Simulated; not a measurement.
Two runs on LuTe

The cell is COD entry 1538178, as deposited and not checked against the literature; nothing was relaxed.

First run: DFT, r2SCAN, all-electron LAPW, scalar-relativistic.

Command: `dft run input.yaml --threads 1 --pin off --max-ram 2048MiB --backend cpu --events-out ev --progress --plain --runs-dir out` The run took about 33 s on 1 thread of a shared machine.

```yaml
crystal:
  lattice:
    - [0.0, 2.9805, 2.9805]
    - [2.9805, 0.0, 2.9805]
    - [2.9805, 2.9805, 0.0]
  atoms:
    - { symbol: Lu, position: [0.0, 0.0, 0.0] }
    - { symbol: Te, position: [0.5, 0.5, 0.5] }
kpoints:
  mp_grid: { grid: [12, 12, 12] }
  band_path:
    path:
      - [0.0, 0.0, 0.0]
      - [0.5, 0.0, 0.5]
      - [0.625, 0.25, 0.625]
      - [0.375, 0.375, 0.75]
      - [0.0, 0.0, 0.0]
      - [0.5, 0.5, 0.5]
      - [0.5, 0.25, 0.75]
      - [0.5, 0.0, 0.5]
    npoints: 5
scf:
  occupations: { method: fermi_dirac, width: 0.03 }
hamiltonian:
  xc: r2scan
  pseudopotentials: { kind: all_electron, lapw: { basis_error: 0.001 } }
output:
  forces: true
  stress: true
  eigenvalues: true
```

Result: converged; pressure 2.21 GPa; 11 SCF iterations.

No spin–orbit coupling, which matters for the heavy atoms here.

The input is then changed:

```diff
@@ -23,5 +23,5 @@
   occupations: { method: fermi_dirac, width: 0.03 }
 hamiltonian:
-  xc: r2scan
+  xc: rpbe
   pseudopotentials: { kind: all_electron, lapw: { basis_error: 0.001 } }
 output:
```

(1) Predict the outcome of the changed run.

Answers

(1) It converged; pressure 5.11 GPa; 10 SCF iterations.
